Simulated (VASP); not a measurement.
Runs of VASP 6.6.1 on NaCrO2. The structure is trigonal, space group R-3m (No. 166). Conventional cell: a = 2.991 Å, b = 2.991 Å, c = 15.762 Å, α = 90.00°, β = 90.00°, γ = 120.00°. Cr (site symmetry -3m) has 6 O at 2.02 Å as nearest neighbours. Na (site symmetry -3m) has 6 O at 2.34 Å as nearest neighbours. Around O (site symmetry 3m) lie 3 Cr at 2.02 Å. The cell is a database's computed one.

```tsv
task	level	cell	cutoff (eV)	smearing	gap on the mesh (eV)	pressure (GPa)	moment (μB)	relaxed volume (Å³/atom)	largest force (eV/Å)
relaxation of cell and atoms	PBE+D3(BJ)	relaxed	600	fermi-dirac 0.05 eV	1.35	0.0	3.00	10.22	0.01
single point	PBE	as given	520	gaussian 0.028 eV	1.33	4.7	3.00	-	-
relaxation of cell and atoms	PBE+TS	relaxed	600	fermi-dirac 0.05 eV	1.17	-0.1	3.00	(b)	0.01
relaxation of cell and atoms	PBE+rVV10	relaxed	600	fermi-dirac 0.05 eV	1.37	0.1	3.00	10.38	0.01
relaxation of cell and atoms	PBE+D4	relaxed	600	fermi-dirac 0.05 eV	1.37	0.0	3.00	(a)	-
relaxation of cell and atoms	PBE+D3	relaxed	600	fermi-dirac 0.05 eV	1.34	0.0	3.00	10.22	0.01
```

Alike in all rows: potentials or basis VASP PAW PBE potentials, release 64 (Cr_pv, Na_pv, O); spin collinear, ferromagnetic start; k mesh 10 × 10 × 10.

Question: Fill in the values left out.

Answer: (a) 10.31; (b) 9.63.

Caveats: a cell with one magnetic atom can't hold antiferromagnetic order, which such compounds often take.

A k mesh can miss the band edges.

Timing: 6 timed runs behind this (inputs of 4 atoms) needed 5.7 to 51 min of wall time each (median 24 min), on one MPI rank of Intel Xeon 6975P-C (Granite Rapids). For example: PBE single point, 5.7 min; PBE+D3 cell relaxation, 13 min; PBE+D3(BJ) cell relaxation, 18 min; PBE+D4 cell relaxation, 34 min. Launch command: `mpirun -np 1 vasp_std > vasp.out`. Each time covers all that its run computed. The hosts were shared, so the times are rough.
